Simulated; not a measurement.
Method: DFT PBEsol, scalar-relativistic, plane waves, PAW.

Structure of SbAs:

```xyz
2
Lattice="2.0289 1.1714 3.5077 -2.0289 1.1714 3.5077 0.0000 -2.3427 3.5077" Properties=species:S:1:pos:R:3 pbc="T T T"
Sb    0.0000    0.0000    2.4591
As    0.0000    0.0000    8.0639
```

Settings: cutoff 420 eV, Γ-centred mesh 12×12×12 on the computed 2-atom cell, Gaussian smearing of 0.10 eV; no spin polarisation.

Levels along Γ–T–H2 | H0–L–Γ–S0 | S2–F–Γ, in eV from the Fermi level, sorted by energy at each point. Points in fractions of the primitive reciprocal vectors: Γ (0.000 0.000 0.000), T (-0.500 -0.500 -0.500), H2 (-0.500 -0.241 -0.759), H0 (-0.241 0.241 -0.500), L (0.000 0.000 -0.500), S0 (0.000 0.371 -0.371), S2 (-0.371 0.000 -0.629), F (-0.500 0.000 -0.500).
```
point k (1/Å, with 2π) band 13  band 14  band 15  band 16  band 17  band 18  band 19
    Γ             0.000    -2.11    -1.91    -1.91     2.47     3.18     3.18     5.71
    -             0.128    -1.90    -1.90    -1.90     2.41     2.98     2.98     5.73
    -             0.256    -1.87    -1.87    -1.47     2.26     2.48     2.48     5.47
    -             0.384    -1.81    -1.81    -1.09     1.87     1.87     2.04     5.49
    -             0.512    -1.73    -1.73    -0.84     1.28     1.28     1.78     5.87
    -             0.640    -1.62    -1.62    -0.71     0.78     0.78     1.53     6.55
    -             0.768    -1.51    -1.51    -0.64     0.42     0.42     1.36     7.33
    T             0.896    -1.46    -1.46    -0.62     0.29     0.29     1.29     7.77
    -             1.010    -2.21    -1.70    -0.15    -0.03     0.67     1.92     7.53
    -             1.125    -3.20    -2.36    -0.28     0.09     1.76     2.93     7.02
    -             1.239    -4.09    -3.16    -0.34     0.27     2.98     3.89     6.57
    -             1.354    -4.81    -3.94    -0.36     0.46     4.08     4.53     6.44
    -             1.468    -5.28    -4.61    -0.41     0.65     4.70     4.82     6.70
    -             1.583    -5.45    -5.12    -0.52     0.79     4.80     4.96     6.88
   H2             1.698    -5.42    -5.28    -0.69     0.85     4.97     4.98     6.81
   H0             1.698    -5.42    -5.28    -0.69     0.85     4.97     4.98     6.81
    -             1.804    -5.46    -4.88    -0.90     0.81     4.99     5.17     6.47
    -             1.911    -5.25    -4.31    -1.13     0.71     4.68     5.03     6.19
    -             2.018    -4.80    -3.60    -1.33     0.56     3.75     4.38     6.51
    -             2.124    -4.17    -2.80    -1.49     0.42     2.60     3.48     7.10
    -             2.231    -3.39    -2.06    -1.47     0.27     1.47     2.48     7.75
    -             2.337    -2.56    -1.88    -0.80    -0.02     0.62     1.44     8.23
    L             2.444    -2.05    -1.91    -0.43    -0.13     0.51     0.64     8.36
    -             2.579    -2.05    -1.94    -0.61     0.14     0.62     0.74     7.61
    -             2.713    -2.05    -2.00    -0.82     0.63     0.93     1.03     6.62
    -             2.848    -2.06    -2.04    -1.02     1.21     1.38     1.48     5.81
    -             2.983    -2.09    -2.01    -1.25     1.77     1.96     2.02     5.26
    -             3.117    -2.09    -1.96    -1.52     2.22     2.54     2.58     5.09
    -             3.252    -2.09    -1.93    -1.80     2.43     3.00     3.02     5.40
    Γ             3.387    -2.11    -1.91    -1.91     2.47     3.18     3.18     5.71
    -             3.550    -2.17    -1.93    -1.70     2.39     2.75     3.14     5.21
    -             3.714    -2.62    -1.70    -1.26     1.78     1.84     3.21     4.79
    -             3.878    -3.30    -1.42    -0.87     0.76     1.14     3.53     4.87
    -             4.042    -4.05    -1.56    -0.97     0.40     1.05     4.02     5.37
    -             4.206    -4.77    -2.17    -1.73     1.08     1.63     4.66     6.18
    -             4.370    -5.37    -2.84    -2.48     2.13     2.50     5.40     6.39
   S0             4.534    -5.78    -3.40    -3.10     3.15     3.49     4.68     6.18
   S2             4.534    -5.78    -3.40    -3.10     3.15     3.49     4.68     6.18
    -             4.591    -5.87    -3.56    -3.29     3.14     3.88     4.52     6.43
    -             4.649    -5.93    -3.70    -3.46     2.85     4.29     4.70     6.65
    -             4.706    -5.96    -3.81    -3.61     2.48     4.67     5.02     6.85
    -             4.763    -5.96    -3.90    -3.74     2.14     4.99     5.38     7.01
    -             4.821    -5.95    -3.96    -3.85     1.88     5.25     5.71     7.13
    -             4.878    -5.93    -3.99    -3.92     1.72     5.41     5.95     7.20
    F             4.935    -5.92    -4.00    -3.94     1.67     5.46     6.03     7.23
    -             5.089    -5.60    -3.90    -3.87     1.73     5.31     5.86     6.53
    -             5.242    -4.78    -3.65    -3.53     1.93     4.92     4.92     5.55
    -             5.396    -3.90    -3.31    -2.68     2.22     3.21     4.43     5.11
    -             5.549    -3.23    -2.88    -1.31     1.59     2.54     3.96     4.83
    -             5.703    -2.67    -2.43    -0.56     1.03     2.71     3.56     4.88
    -             5.856    -2.22    -2.06    -1.48     2.23     2.79     3.28     5.31
    Γ             6.010    -2.11    -1.91    -1.91     2.47     3.18     3.18     5.71
```

Spin-orbit coupling is left out, which matters for the bands of heavy elements.

Cost: 1 run of about 2.6 core-minutes, on Intel Xeon Processor @ 2.50GHz (Skylake/Cascade Lake) (shared hosts).